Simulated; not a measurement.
# TaSe2: the cost of one run

Method: DFT PBE+U (U = 4 eV, J = 0.5 eV on Ta d), plane waves, PAW, no spin–orbit coupling unless a run says so.

**1. The system as given**

It takes space group P6_3/mmc (No. 194, hexagonal). Conventional cell: a = 3.430 Å, b = 3.430 Å, c = 12.710 Å, α = 90.00°, β = 90.00°, γ = 120.00°. Around Ta (site symmetry -6m2) lie 6 Se at 2.60 Å. Around Se (site symmetry 3m) lie 3 Ta at 2.60 Å.

As a file:

```cif
data_structure
_symmetry_space_group_name_H-M 'P 1'
_symmetry_Int_Tables_number 1
_cell_length_a 3.4300
_cell_length_b 3.4300
_cell_length_c 12.7100
_cell_angle_alpha 90.000
_cell_angle_beta 90.000
_cell_angle_gamma 120.000
_cell_volume 129.50
loop_
_atom_site_label
_atom_site_type_symbol
_atom_site_fract_x
_atom_site_fract_y
_atom_site_fract_z
_atom_site_occupancy
Ta1 Ta 0.00000 0.00000 0.25000 1
Ta2 Ta 0.00000 0.00000 0.75000 1
Se1 Se 0.33333 0.66667 0.11800 1
Se2 Se 0.66667 0.33333 0.61800 1
Se3 Se 0.33333 0.66667 0.38200 1
Se4 Se 0.66667 0.33333 0.88200 1
```

Magnetic order typed: ferromagnetic.

An earlier series on this cell reached its lowest free state from «random orbitals: fully mixed, first filling», perhaps among other starts.

**2. Random orbitals: single harmonics, second filling**

Input file input.yaml:

```yaml
crystal:
  lattice:
    - [3.43000124, 0.0, 0.0]
    - [-1.71500062, 2.97046821, 0.0]
    - [0.0, 0.0, 12.71000001]
  atoms:
    - { symbol: Ta, position: [0.0, 0.0, 0.25], spin: 1.0 }
    - { symbol: Ta, position: [0.0, 0.0, 0.75], spin: 1.0 }
    - { symbol: Se, position: [0.3333333333, 0.6666666667, 0.118] }
    - { symbol: Se, position: [0.6666666667, 0.3333333333, 0.618] }
    - { symbol: Se, position: [0.3333333333, 0.6666666667, 0.382] }
    - { symbol: Se, position: [0.6666666667, 0.3333333333, 0.882] }
basis:
  ecutwfc: 420
  ecutrho_ratio: 4
kpoints:
  mp_grid: { grid: [6, 6, 2] }
hamiltonian:
  xc: pbe
  hubbard:
    sites:
      - { site: 0, l: d, u: 4.0, j: 0.5, starting_ns: [{ spin: up, occupation_matrix: s0up }, { spin: down, occupation_matrix: s0down }] }
      - { site: 1, l: d, u: 4.0, j: 0.5, starting_ns: [{ spin: up, occupation_matrix: s1up }, { spin: down, occupation_matrix: s1down }] }
    occupation_matrices:
      s0up:
        matrix:
          - [0.02, 0.0, 0.0, 0.0, 0.0]
          - [0.0, 0.02, 0.0, 0.0, 0.0]
          - [0.0, 0.0, 0.02, 0.0, 0.0]
          - [0.0, 0.0, 0.0, 0.02, 0.0]
          - [0.0, 0.0, 0.0, 0.0, 0.97]
      s0down:
        matrix:
          - [0.02, 0.0, 0.0, 0.0, 0.0]
          - [0.0, 0.02, 0.0, 0.0, 0.0]
          - [0.0, 0.0, 0.02, 0.0, 0.0]
          - [0.0, 0.0, 0.0, 0.02, 0.0]
          - [0.0, 0.0, 0.0, 0.0, 0.02]
      s1up:
        matrix:
          - [0.02, 0.0, 0.0, 0.0, 0.0]
          - [0.0, 0.02, 0.0, 0.0, 0.0]
          - [0.0, 0.0, 0.02, 0.0, 0.0]
          - [0.0, 0.0, 0.0, 0.02, 0.0]
          - [0.0, 0.0, 0.0, 0.0, 0.97]
      s1down:
        matrix:
          - [0.02, 0.0, 0.0, 0.0, 0.0]
          - [0.0, 0.02, 0.0, 0.0, 0.0]
          - [0.0, 0.0, 0.02, 0.0, 0.0]
          - [0.0, 0.0, 0.0, 0.02, 0.0]
          - [0.0, 0.0, 0.0, 0.0, 0.02]
    ns_hold: { iters: 12 }
scf:
  occupations: { method: gaussian, width: 0.05 }
  lower_state_search: "off"
  max_iter: 150
output:
  forces: true
  stress: true
  eigenvalues: true
  populations: true
  hubbard: { sites: [{ site: 0, l: d }, { site: 1, l: d }] }
magnetization:
  spin_polarized: true
```

The typed matrices put 0.97 on the chosen orbitals and 0.02 on the others, and are held for 12 cycles.

Command:

```console
> dft run input.yaml --threads 4 --pin off --max-ram 6144MiB --backend cpu --events-out ev --progress --plain --runs-dir out
```

Q: Estimate wall time and peak memory on 4 threads of Arm Neoverse V1, shared host.

About 25 s, with a peak of 0.76 GiB.
